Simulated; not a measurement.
Wanted: the native input for a run.

```
Task                : relaxation of cell and atoms
Functional          : LDA
Potentials or basis : built-in PAW
Cutoff              : 420 eV (not typed: the program's choice for these potentials)
k mesh              : 5 × 5 × 7
Occupations         : fermi-dirac, width 0.05 eV
Spin                : no spin polarisation
```

Crystal: HfPRu.

```
Hf Ru P
1.0
     6.39821    0.00000    0.00000
    -3.19910    5.54101    0.00000
     0.00000    0.00000    3.76749
Hf Ru P
3 3 3
Cartesian
  3.7334 0.0000 1.8837
  1.3324 2.3078 1.8837
  -1.8667 3.2333 1.8837
  -0.7883 1.3653 0.0000
  2.4108 4.1757 0.0000
  1.5765 0.0000 0.0000
  0.0000 0.0000 1.8837
  0.0000 3.6940 0.0000
  3.1991 1.8470 0.0000
```

The cell comes from a database or a generator and needn't be the stable form of this composition.

One way to write it, as run:

input.yaml

```yaml
crystal:
  lattice:
    - [6.3982067545, 0.0, 0.0]
    - [-3.1991033773, 5.5410095881, 0.0]
    - [0.0, 0.0, 3.76748512]
  atoms:
    - { symbol: Hf, position: [0.58351356, 0.0, 0.5] }
    - { symbol: Hf, position: [0.41648644, 0.41648644, 0.5] }
    - { symbol: Hf, position: [0.0, 0.58351356, 0.5] }
    - { symbol: Ru, position: [0.0, 0.2464013, 0.0] }
    - { symbol: Ru, position: [0.7535987, 0.7535987, 0.0] }
    - { symbol: Ru, position: [0.2464013, 0.0, 0.0] }
    - { symbol: P, position: [0.0, 0.0, 0.5] }
    - { symbol: P, position: [0.3333333333, 0.6666666667, 0.0] }
    - { symbol: P, position: [0.6666666667, 0.3333333333, 0.0] }
hamiltonian:
  xc: lda
  pseudopotentials: { kind: paw }
kpoints:
  mp_grid: { grid: [5, 5, 7] }
scf:
  occupations: { method: fermi_dirac, width: 0.05 }
output:
  forces: true
  stress: true
  eigenvalues: true
  write_density: true
  write_potential: true
  elf: true
  volumetric_format: npy
relax:
  f_tol: 0.01
  max_steps: 40
  cell: { stress_tol: 0.05 }
```

Potentials or basis: built-in PAW.

Command:

```sh
$ dft run input.yaml --threads 4 --pin off --max-ram 11264MiB --backend cpu --events-out ev --progress --plain --runs-dir out
```

It gave:

The relaxed volume is 14.36 Å³/atom. The relaxed cell is a = 6.331 Å, b = 6.331 Å, c = 3.724 Å, α = 90.00°, β = 90.00°, γ = 120.00°. The space group after relaxing (to 0.05 Å) is P-62m (No. 189), the energy gained by relaxing is 12.0 meV/atom and the ionic steps are 8. The pressure after relaxing is 0.0 GPa and the band gap on the k mesh is none (metal or under the smearing width).

Caveat: the plane-wave basis is chosen anew once the cell has moved, so the energies of steps on either side of that aren't comparable; the PAW data sets come from PBE, with cores solved anew for the run's functional, which leaves a small shift of forces and pressure.

It took 100 s on 4 threads of Intel(R) Xeon(R) Processor @ 2.50GHz (Skylake/Cascade Lake) (shared host), peak memory 0.73 GiB.
